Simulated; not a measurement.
# TaS2: the effect of functional

TaS2:

```
Ta S
1.0
     3.30472    0.00000    0.00000
    -1.65236    2.86198    0.00000
     0.00000    0.00000    5.78080
Ta S
1 2
Cartesian
  0.0000 0.0000 0.0000
  1.6524 0.9540 4.3356
  0.0000 1.9080 1.4452
```

The cell isn't the ideal one: volume scaled by 0.96.

Alike in all runs:

| Item | Value |
| --- | --- |
| Program | unnamed code |
| Task | single point |
| Potentials or basis | all-electron LAPW, scalar-relativistic |
| Cutoff | 268 eV (chosen from the basis error) |
| Basis error allowed | 0.002 eV/atom |
| k mesh | 9 × 9 × 5 |
| Occupations | fermi-dirac, width 0.05 eV |
| Spin | no spin polarisation |

Question: One run gave: pressure 14.9 GPa; largest force 1.75 eV/Å. Which functional did it use?
A. PBEsol
B. r2SCAN
C. LDA

Answer: B.

| functional | pressure (GPa) | largest force (eV/Å) |
| --- | --- | --- |
| LDA | 7.8 | 1.50 |
| PBEsol | 11.0 | 1.73 |
| r2SCAN | 14.9 | 1.75 |

Caveats: forces of over 1 eV/Å show positions far from the minimum, so gaps and moduli don't describe the material at rest; this functional lacks dispersion, which binds the layers, so the pressure and a relaxed spacing across them are unreliable (some runs).

Wall time of the runs with 3 atoms in the input: LDA single point, 4.5 s; PBEsol single point, 4.5 s; r2SCAN single point, 5.4 s. They ran on 2 threads of AMD EPYC 9R45 (Zen 5). Each time covers all that its run computed. The hosts were shared with other jobs. The program was a development build.
